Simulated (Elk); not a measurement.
Crystal: AgI.

```
I Ag
1.0
     0.00000    3.08450    3.08450
     3.08450    0.00000    3.08450
     3.08450    3.08450    0.00000
I Ag
1 1
Direct
  0.50000 0.50000 0.50000
  0.00000 0.00000 0.00000
```

Measurements of this composition are mostly on another form, of space group No. 229.

Program: Elk 11.2.3 (patched build). Alike in all runs: no spin polarisation; cell as given; k mesh 8 × 8 × 8; smearing fermi-dirac 0.05 eV. Hardware: 4 threads of Arm Neoverse V1, with other jobs on the host.

Order these runs on this cell by their wall time, lowest first.
A. task band structure; level TB-mBJ; potentials or basis APW+lo; band path G-X-W-K-G-L-U-W-L-K; tasks [0, 21]; muffin-tin radii Ag 2.6, I 2.6 bohr; gmaxvr 14; lmaxapw 9; rgkmax 8
B. task single point; level PBEsol; potentials or basis APW+lo converged; tasks [0, 33, 43, 53]; muffin-tin radii I 2.6, Ag 2.6 bohr; gmaxvr 20; lmaxapw 10; rgkmax 10
C. task band structure; level PBEsol; potentials or basis APW+lo; band path G-X-W-K-G-L-U-W-L-K; tasks [0, 21]; muffin-tin radii Ag 2.6, I 2.6 bohr; gmaxvr 14; lmaxapw 9; rgkmax 8

C (12 s), B (48 s), A (110 s).

Caveats: some core charge leaks from the spheres; this is a model potential without an energy functional, so only levels have meaning (some runs).
